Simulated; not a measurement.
Input file:

```yaml
crystal:
  lattice:
    - [3.8241776184, 0.0, 0.0]
    - [0.0, 3.8241776184, 0.0]
    - [0.0, 0.0, 3.8241776184]
  atoms:
    - { symbol: "Y", position: [0.5, 0.5, 0.5] }
    - { symbol: Hg, position: [0.0, 0.0, 0.0] }
basis:
  ecutwfc: 500
kpoints:
  mp_grid: { grid: [12, 12, 12] }
hamiltonian:
  xc: r2scan
scf:
  occupations: { method: gaussian, width: 0.1 }
output:
  forces: true
  stress: true
  eigenvalues: true
  write_density: true
  write_potential: true
  elf: true
  volumetric_format: npy
```

Launched with
```bash
dft run input.yaml --threads 1 --pin off --max-ram 2560MiB --backend cpu --events-out ev --progress --plain --runs-dir out
```

Computed with DFT r2SCAN, scalar-relativistic, plane waves, PAW.

Abridged output (final results; tables in files aren't shown):

```
SCF 1 converged in 7 iterations: F = -17688.653385 eV  dr2 = 6.15e-8
SCF converged after 7 iterations
Free energy (F): -17688.653385 eV
Harris-Foulkes:  -17688.653385 eV  (|F-HF|=3.39e-8)
Internal energy: -17688.646279 eV  (E = F + TS)
E sigma→0 (E₀):  -17688.649832 eV
Entropy (-TS):   -0.007106 eV (-3.553 meV/atom)
Fermi energy:    12.157589 eV
--- Per-component energies (eV) ---
  E_band       = -578.424910
  E_kinetic    = 904.521364
  E_local      = -3540.725198  (includes V_loc(G=0)·N_el)
  E_nonlocal   = 120.098628
  E_hartree    = 1462.199995
  E_xc         = -376.171534
  E_vxc        = -512.539301  (∫ρ·V_xc dr)
  E_paw        = -12810.864693  (= ΣΔE_a)
  E_vpaw       = -506.917843  (= ΣTr[D̂ρ^β])
  E_aug_tail   = 0.000383  (compensation charges beyond the density's cutoff)
  E_vtau       = 32.746837  (kinetic-family band-sum trace: ∫τ·v_τ [+ j·A + Jᵃ·Aᵃ] dr)
  E_ewald      = -3447.402342
  E_core_change = -0.302881  (= ΣΔE_core)
  E_smearing   = -0.007106  (= −TS)
--- Forces (eV/Å), atoms counted from 1 ---
  atom   1  Y      0.00000000     0.00000000     0.00000000
  atom   2  Hg     0.00000000     0.00000000     0.00000000
--- Stress (GPa, compression-positive) ---
       -5.623271       0.000000       0.000000
        0.000000      -5.623271       0.000000
        0.000000       0.000000      -5.623271
  P = ⅓ Tr σ = -5.6233 GPa (-56.233 kbar)
--- Band table (eV; the first three rows and the last of 84) ---
  k-point 0: bands = ["-105.5593", "-53.3384", "-53.3384", "-53.3384", "-33.0714", "-12.2757", "-12.2757", "-12.2757", "4.2566", "4.3363", "4.3363", "4.8041", "4.8041", "4.8041", "12.5246", "12.5246", "15.7068", "15.7068", "15.7068", "16.3316"]
  k-point 1: bands = ["-105.5593", "-53.3385", "-53.3384", "-53.3384", "-33.0707", "-12.2872", "-12.2748", "-12.2748", "4.3312", "4.3440", "4.3818", "4.7965", "4.7965", "4.8072", "12.4684", "12.5180", "15.1723", "15.1723", "15.6950", "15.8615"]
  k-point 2: bands = ["-105.5593", "-53.3388", "-53.3384", "-53.3384", "-33.0690", "-12.3185", "-12.2726", "-12.2726", "4.3651", "4.4036", "4.6598", "4.7758", "4.7758", "4.8158", "12.1399", "12.4995", "14.5192", "14.5192", "15.2561", "15.6627"]
  k-point 83: bands = ["-105.5593", "-53.3399", "-53.3399", "-53.3399", "-33.0433", "-12.4006", "-12.4006", "-12.4006", "4.4965", "4.4965", "4.4965", "5.1533", "5.1533", "9.9686", "10.3315", "10.3315", "10.3315", "16.6409", "16.6409", "17.1599"]
```

The calculation finished and met its thresholds.

It took 16 s on 1 thread of Arm Neoverse V1, on a shared host, peak memory 0.49 GiB.

Spin–orbit coupling is left out, which can shift energies with elements as heavy as these.